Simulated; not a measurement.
**Deforming CaF$_{2}$**

```yaml
crystal:
  lattice:
    - [0.00000, 2.73125, 2.73125]
    - [2.73125, 0.00000, 2.73125]
    - [2.73125, 2.73125, 0.00000]
  atoms:
    - { symbol: Ca, position: [0.00000, 0.00000, 0.00000] }
    - { symbol: F, position: [0.25000, 0.25000, 0.25000] }
    - { symbol: F, position: [0.75000, 0.75000, 0.75000] }
```

Atom numbers follow the list: Ca1, F2, F3.

The cell is COD entry 5000222, as deposited and not checked against the literature; nothing was relaxed.

Computed with an electronic-structure code, DFT, PBE, all-electron PAW with datasets made for the crystal, scalar-relativistic.

Settings: a Γ-centred 8×8×8 k mesh, Fermi–Dirac smearing of 0.02 eV, cutoff 300 eV (chosen by the program for this cell), no spin polarisation.

The unchanged cell is at 2.15 GPa.

Semilocal functionals give too small gaps.

x, y and z are the Cartesian axes of the cell as listed; fractional coordinates follow a strain, and an engineering shear is twice the off-diagonal strain component.

Vzz stands for the principal value of largest size of the field-gradient tensor, whatever its axis.

Q: With this change (equal xy, yz and zx engineering shear strains of -3 %), what becomes of the energy and stress and forces and field gradients and gap?

A: Energy change +5 meV/atom; stress change (xx, yy, zz, yz, xz, xy) 0.31, 0.31, 0.31, 1.34, 1.34, 1.34 GPa, compression positive; change of the force on F3 (-0.096, -0.096, -0.096) eV/Å; Vzz in 10²¹ V/m²: Ca1 0 → -1.42 (η = 0.00), F2 0 → -0.14 (η = 0.00); gap on the k mesh 7.29 → 7.30 eV.

Q: With this change (equal xy, yz and zx engineering shear strains of -1 %), what becomes of the energy and stress and forces and field gradients and gap?

A: Energy change under 1 meV/atom; stress change (xx, yy, zz, yz, xz, xy) 0.03, 0.03, 0.03, 0.40, 0.40, 0.40 GPa, compression positive; change of the force on F3 (-0.027, -0.027, -0.027) eV/Å; Vzz in 10²¹ V/m²: Ca1 0 → -0.44 (η = 0.00), F2 0 → -0.04 (η = 0.00); gap on the k mesh 7.29 → 7.29 eV.

Q: With this change (equal xy, yz and zx engineering shear strains of +2 %), what becomes of the energy and stress and forces and field gradients and gap?

A: Energy change +2 meV/atom; stress change (xx, yy, zz, yz, xz, xy) 0.12, 0.12, 0.12, -0.69, -0.69, -0.69 GPa, compression positive; change of the force on F2 (-0.043, -0.043, -0.043) eV/Å; Vzz in 10²¹ V/m²: Ca1 0 → 0.80 (η = 0.00), F2 0 → 0.04 (η = 0.00); gap on the k mesh 7.29 → 7.29 eV.

Q: With this change (equal xy, yz and zx engineering shear strains of -2 %), what becomes of the energy and stress and forces and field gradients and gap?

A: Energy change +2 meV/atom; stress change (xx, yy, zz, yz, xz, xy) 0.13, 0.13, 0.13, 0.84, 0.84, 0.84 GPa, compression positive; change of the force on F2 (0.059, 0.059, 0.059) eV/Å; Vzz in 10²¹ V/m²: Ca1 0 → -0.91 (η = 0.00), F2 0 → -0.08 (η = 0.00); gap on the k mesh 7.29 → 7.29 eV.

Q: With this change (equal xy, yz and zx engineering shear strains of +1 %), what becomes of the energy and stress and forces and field gradients and gap?

A: Energy change under 1 meV/atom; stress change (xx, yy, zz, yz, xz, xy) 0.03, 0.03, 0.03, -0.36, -0.36, -0.36 GPa, compression positive; change of the force on F2 (-0.023, -0.023, -0.023) eV/Å; Vzz in 10²¹ V/m²: Ca1 0 → 0.41 (η = 0.00), F2 0 → 0.03 (η = 0.00); gap on the k mesh 7.29 → 7.29 eV.

Q: With this change (equal xy, yz and zx engineering shear strains of +3 %), what becomes of the energy and stress and forces and field gradients and gap?

A: Energy change +4 meV/atom; stress change (xx, yy, zz, yz, xz, xy) 0.27, 0.27, 0.27, -1.00, -1.00, -1.00 GPa, compression positive; change of the force on F3 (0.060, 0.060, 0.060) eV/Å; Vzz in 10²¹ V/m²: Ca1 0 → 1.15 (η = 0.00), F2 0 → 0.05 (η = 0.00); gap on the k mesh 7.29 → 7.30 eV.

Run times: 7 timed runs behind this (inputs of 3 atoms) needed 4.8 to 7.2 s of wall time each (median 5.7 s), on one thread of Arm Neoverse V2 or Intel Xeon 6975P-C (Granite Rapids). Launch command: `dft run input.yaml --threads 1 --pin off --max-ram 4096MiB --backend cpu --events-out ev --progress --plain --runs-dir out`. The hosts were shared, and the program was a development build.
